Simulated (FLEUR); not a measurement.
Runs of FLEUR MaX-R8.1 (patched build s14) on HfS2. It takes space group P-3m1 (No. 164, trigonal). The conventional cell has a = 3.640 Å, b = 3.640 Å, c = 6.056 Å, α = 90.00°, β = 90.00°, γ = 120.00°. Hf (site symmetry -3m) is surrounded by 6 S at 2.54 Å. S (site symmetry 3m) is surrounded by 3 Hf at 2.54 Å. The cell is a database's computed one.

| task | level | spin | k mesh | gmax | muffin-tin radii | lmax | max iterations | mixing factor | kmax | gap on the mesh (eV) | V0 of scaled cells (Å³/atom) | B0 (GPa) |
| --- | --- | --- | --- | --- | --- | --- | --- | --- | --- | --- | --- | --- |
| band structure | LDA | SOC, no magnetisation | 6 × 6 × 4 | 13.4 1/bohr | Hf 2.59, S 1.85 bohr | Hf 10, S 7 | 60 | 0.05 | 4.32 1/bohr | 0.96 | - | - |
| equation of state | LDA (Wigner correlation) | off | 8 × 8 × 5 | 13.8 1/bohr | Hf 2.52, S 1.8 bohr | Hf 10, S 7 | - | - | 4.44 1/bohr | - | 22.89 | 97 |
| equation of state | PW91 | off | 8 × 8 × 5 | 14.3 1/bohr | Hf 2.52, S 1.8 bohr | Hf 10, S 8 | - | - | 4.61 1/bohr | - | (c) | (b) |
| band structure | LDA (Perdew-Zunger) | off | 8 × 8 × 5 | 13.4 1/bohr | Hf 2.59, S 1.85 bohr | Hf 10, S 7 | 60 | 0.05 | 4.32 1/bohr | 1.04 | - | - |
| equation of state | LDA | off | 8 × 8 × 5 | 13.8 1/bohr | Hf 2.52, S 1.8 bohr | Hf 10, S 7 | - | - | 4.44 1/bohr | - | 22.22 | (a) |
| band structure | LDA | off | 8 × 8 × 5 | 13.4 1/bohr | Hf 2.59, S 1.85 bohr | Hf 10, S 7 | 60 | 0.05 | 4.32 1/bohr | 1.04 | - | - |
| band structure | LDA (Wigner correlation) | off | 8 × 8 × 5 | 13.4 1/bohr | Hf 2.59, S 1.85 bohr | Hf 10, S 7 | 60 | 0.05 | 4.32 1/bohr | 1.01 | - | - |
| equation of state | revPBE | off | 8 × 8 × 5 | 16.9 1/bohr | Hf 2.52, S 1.8 bohr | Hf 10, S 8 | - | - | 5.44 1/bohr | - | 24.08 | 86 |

Alike in all rows: potentials or basis all-electron, FLAPW; cell as given; smearing fermi-dirac 0.05 eV.

**Question.** Estimate the missing entries.

**Answer.** (a) 103; (b) 91; (c) 23.60.

Caveats: the cell was scaled at fixed shape and fractional positions, which overstates the stiffness of a crystal with free parameters, most of all of layers and chains (some runs); the plane-wave cutoff is short for the semicore states, which can make moduli rough (some runs); spin-orbit coupling is left out, which moves the levels of the heavy elements (some runs); this functional lacks dispersion, which binds the layers, so the pressure and a relaxed spacing across them are unreliable (some runs); spin-orbit coupling is added in second variation on a limited number of bands (some runs).

A k mesh can miss the band edges, and rows without SOC leave out spin-orbit coupling on Hf.

The runs were made with more than one version of the program.

Runs at the PBE level aren't shown here.

Cost: 4 of the runs behind this (FLEUR; inputs of 3 atoms) took 2 to 3.5 min of wall time each, on one thread of AMD EPYC 7R43 (Zen 3) or Intel Xeon Platinum 8259CL (Skylake/Cascade Lake). For example: LDA band structure, 2 min; Wigner band structure, 2.3 min; LDA band structure with spin-orbit coupling, 3.5 min. Launch command: `inpgen -f crystal.txt -profile fastHighL; fleur; fleur (bands)`. The times give a sense of scale, and aren't a controlled comparison. The hosts were shared with other jobs, which can slow a run.
